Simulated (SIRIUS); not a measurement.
CdI2 under changes of volume

One of the cells (35.663 Å³/atom); the others are scaled copies at fixed shape and fractional positions:

```
I Cd
1.0
     4.24400    0.00000    0.00000
    -2.12200    3.67541    0.00000
     0.00000    0.00000    6.85900
I Cd
2 1
Direct
  0.66667 0.33333 0.75080
  0.33333 0.66667 0.24920
  0.00000 0.00000 0.00000
```

- Program: SIRIUS 7.12.0
- Functional: LDA
- Potentials or basis: all-electron FP-LAPW
- Cutoff: 149 eV
- Basis: apw+lo standard
- k mesh: 7 × 7 × 4
- Occupations: fermi-dirac, width 0.05 eV
- Spin: no spin polarisation

```tsv
volume (Å³/atom)	energy over the lowest point (meV/atom)	gap on the mesh (eV)
33.523	0.00	2.28
34.237	0.22	2.26
34.950	3.95	2.25
35.663	10.91	2.21
36.377	?	?
37.090	32.70	2.09
37.803	46.83	2.03
```

Task: What does the run at 36.377 Å³/atom give?

Result: Energy over the lowest point 20.40 meV/atom; gap on the mesh 2.15 eV.

Worked out: A Birch-Murnaghan fit of order 3 (a polynomial in V^(-2/3)) to the other rows has its minimum at 33.84 Å³/atom with B0 = V·E''(V) = 41 GPa and B' = 5.4 at fixed shape and positions, which overstates the stiffness. It gives 20.61 meV/atom at 36.377 Å³/atom, against the run's 20.40. A parabola through the other rows of the gap, of slope -2.8 eV per unit of ln V there, gives 2.16 eV, against the run's 2.15.

Energies are extrapolated to zero smearing.

Caveats: spin-orbit coupling is left out, which moves the levels of the heavy elements; an odd mesh through Γ misses points on the zone boundary, where band edges often lie.

Run times: 7 timed runs behind this (LDA equation of state; inputs of 3 atoms) needed 2.3 to 2.6 min of wall time each (median 2.5 min), on one thread of Arm Neoverse V1. The hosts were shared with other jobs, which can slow a run.
